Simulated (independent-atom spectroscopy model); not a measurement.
## X-ray fluorescence of Ca₃GeO

Material: Ca₃GeO, density 3.281 g/cm³ (from a cell in the Crystallography Open Database). Calculated with the Sherman equation for a thick sample under monochromatic light: primary fluorescence only, ideal detector. Only a fixed set of main lines is modelled (Kα, Kβ; from Sc Lℓ, Lη, Lα, Lβ1-4,6,15, Lγ1-3; from Gd Mα and Mβ, which are rough), and Siegbahn partners within 80 eV are merged at their weighted mean. Lines under 1 keV or 0.3 % are left out.

Conditions: 15 keV photons, incidence 45°, take-off 45° from the surface.

| energy (keV) | assignment | relative intensity | depth (μm) |
| --- | --- | --- | --- |
| 3.690 | Ca Kα1,2 | 6.1 | 6.4 |
| 4.013 | Ca Kβ1,3 | 0.93 | 7.7 |
| 9.876 | Ge Kα1,2 | 100.0 | 18 |
| 10.980 | Ge Kβ1,3 | 16.8 | 21 |
| 11.101 | Ge Kβ2 | 0.37 | 22 |

The depth is the 1/e sampling depth of each line in this geometry.

Problem. How do the shares of the listed intensity compare with the atomic fractions?

Solution. Ge: 94.3 % of the intensity, 20.0 % of the atoms; Ca: 5.7 % of the intensity, 60.0 % of the atoms. Excitation, fluorescence yield and absorption in the matrix differ from line to line. No peak is listed for O (not excited, outside the range or under the cut).
